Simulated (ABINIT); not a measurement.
Write the native input for ABINIT 10.8.3 (patched build) that does the following.

* Task: equation of state
* Functional: LDA
* Potentials or basis: JTH PAW LDA v2.0
* Cutoff: 571 eV
* k mesh: 11 × 11 × 11
* Occupations: fermi-dirac, width 0.05 eV
* Spin: no spin polarisation
* Fine-grid cutoff: 1142.88 eV

The system is Ti.

```
Ti
1.0
    -1.64100    1.64100    1.64100
     1.64100   -1.64100    1.64100
     1.64100    1.64100   -1.64100
Ti
1
Direct
  0.00000 0.00000 0.00000
```

This isn't the form of Ti at room conditions, which is hcp.

The input as run:

run.abi

```
ndtset 7
getwfk -1
scalecart1 3*0.9795861087
scalecart2 3*0.9864848297
scalecart3 3*0.9932883884
scalecart4 3*1.0000000000
scalecart5 3*1.0066227096
scalecart6 3*1.0131594038
scalecart7 3*1.0196128224

pp_dirpath "./"
pseudos "Ti.LDA_PW-JTH.xml"

acell 3*1.0 Angstrom
rprim
    -1.6410000000     1.6410000000     1.6410000000
     1.6410000000    -1.6410000000     1.6410000000
     1.6410000000     1.6410000000    -1.6410000000
ntypat 1
znucl 22
natom 1
typat 1
xred
     0.0000000000     0.0000000000     0.0000000000

ecut 21.0
pawecutdg 42.0

kptopt 1
ngkpt 11 11 11
nshiftk 1
shiftk 0.0 0.0 0.0

ixc 7

nband 10
occopt 3
tsmear 0.05 eV

nstep 100
tolvrs 1.0e-9

iomode 3
prtwf 1
prtden 0
prteig 0
prtebands 0
enunit 2
```

Potentials or basis: JTH PAW LDA v2.0.

Launch:

```console
$ abinit run.abi > log 2>&1
```

It gave:

```
Equilibrium volume : 15.90 Å³/atom (rough: see the caveat)
Bulk modulus       : 122 GPa (rough)
```

Caveat: pressures at fixed basis lie under the slope of the energies; the minimum lies near or beyond the end of the volumes run.

Wall time 49 s on 1 thread of Arm Neoverse V1 (shared host), peak memory 0.14 GiB.
